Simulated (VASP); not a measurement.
**Ti2Sn: equation of state with PBE**

Crystal: Ti2Sn.

```
Sn Ti
1.0
     4.65300    0.00000    0.00000
    -2.32650    4.02962    0.00000
     0.00000    0.00000    5.70000
Sn Ti
2 4
Direct
  0.66667 0.33333 0.75000
  0.33333 0.66667 0.25000
  0.00000 0.00000 0.50000
  0.00000 0.00000 0.00000
  0.66667 0.33333 0.25000
  0.33333 0.66667 0.75000
```

```
Program                : VASP 6.6.1
Task                   : equation of state
Functional             : PBE
Potentials or basis    : VASP PAW PBE potentials, release 64 (Sn_d, Ti_sv)
Cutoff                 : 520 eV
k mesh                 : 7 × 7 × 5
Occupations            : fermi-dirac, width 0.05 eV
Spin                   : no spin polarisation
Further INCAR settings : ALGO = Normal; EDIFF = 1e-07; NBANDS = 47
```

The equilibrium volume is 18.46 Å³/atom, the bulk modulus at fixed shape and positions is 114 GPa and the pressure derivative of the bulk modulus is 4.2.

Energy against volume, from the lowest point:
```tsv
volume (Å³/atom)	energy (meV/atom)
16.744	66.89
17.100	40.46
17.456	21.22
17.812	8.47
18.169	1.59
18.525	0.00
18.881	3.21
```

All runs of the series together: 20 min on 1 thread of AMD EPYC 7R13 Processor (Zen 3), with other jobs on the host.

Caveat: the cell was scaled at fixed shape and fractional positions, which overstates the stiffness of a crystal with free parameters, most of all of layers and chains.
